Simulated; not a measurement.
Set up this calculation, as the native input.

```
Task                : relaxation of cell and atoms
Functional          : revPBE
Dispersion          : D3(BJ)
Potentials or basis : built-in PAW
Cutoff              : 420 eV (not typed: the program's choice for these potentials)
k mesh              : 7 × 7 × 4
Occupations         : fermi-dirac, width 0.05 eV
Spin                : no spin polarisation
```

Crystal: InP.

```
In P
1.0
     4.16811    0.00000    0.00000
    -2.08406    3.60969    0.00000
     0.00000    0.00000    6.83999
In P
2 2
Direct
  0.33333 0.66667 0.00020
  0.66667 0.33333 0.50020
  0.33333 0.66667 0.37480
  0.66667 0.33333 0.87480
```

Measurements of this composition are mostly on another form, of space group No. 216.

One way to write it, as run:

input.yaml

```yaml
crystal:
  lattice:
    - [4.1681106533, 0.0, 0.0]
    - [-2.0840553266, 3.6096897115, 0.0]
    - [0.0, 0.0, 6.83999007]
  atoms:
    - { symbol: In, position: [0.3333333333, 0.6666666667, 0.00019625] }
    - { symbol: In, position: [0.6666666667, 0.3333333333, 0.50019625] }
    - { symbol: P, position: [0.3333333333, 0.6666666667, 0.37480475] }
    - { symbol: P, position: [0.6666666667, 0.3333333333, 0.87480475] }
hamiltonian:
  xc: revpbe
  pseudopotentials: { kind: paw }
  dispersion: d3bj
kpoints:
  mp_grid: { grid: [7, 7, 4] }
scf:
  occupations: { method: fermi_dirac, width: 0.05 }
output:
  forces: true
  stress: true
  eigenvalues: true
  write_density: true
  write_potential: true
  elf: true
  volumetric_format: npy
relax:
  f_tol: 0.01
  max_steps: 40
  cell: { stress_tol: 0.05 }
```

Potentials or basis: built-in PAW.

Launch:

```sh
$ dft run input.yaml --threads 2 --pin off --max-ram 5632MiB --backend cpu --events-out ev --progress --plain --runs-dir out
```

Results of the run:

```yaml
Relaxed_volume: 25.31 Å³/atom
Relaxed_cell: a = 4.143 Å, b = 4.143 Å, c = 6.811 Å, α = 90.00°, β = 90.00°, γ = 120.00°
Space_group_after_relaxing_to_0.05_Å: P6_3mc (No. 186)
Energy_gained_by_relaxing: 1.4 meV/atom
Ionic_steps: 4
Pressure_after_relaxing: 0.0 GPa
Band_gap_on_the_k_mesh: 0.84 eV, direct
```

Caveat: odd divisions of the mesh miss points on the zone boundary, where band edges often lie, so the gap on the mesh can be too wide; the plane-wave basis is chosen anew once the cell has moved, so the energies of steps on either side of that aren't comparable; spin-orbit coupling is left out, which moves the levels of the heavy elements; the PAW data sets come from PBE, with cores solved anew for the run's functional, which leaves a small shift of forces and pressure.

Run time: 13 s on 2 threads of Intel(R) Xeon(R) Processor @ 2.70GHz (shared host), peak memory 0.41 GiB.
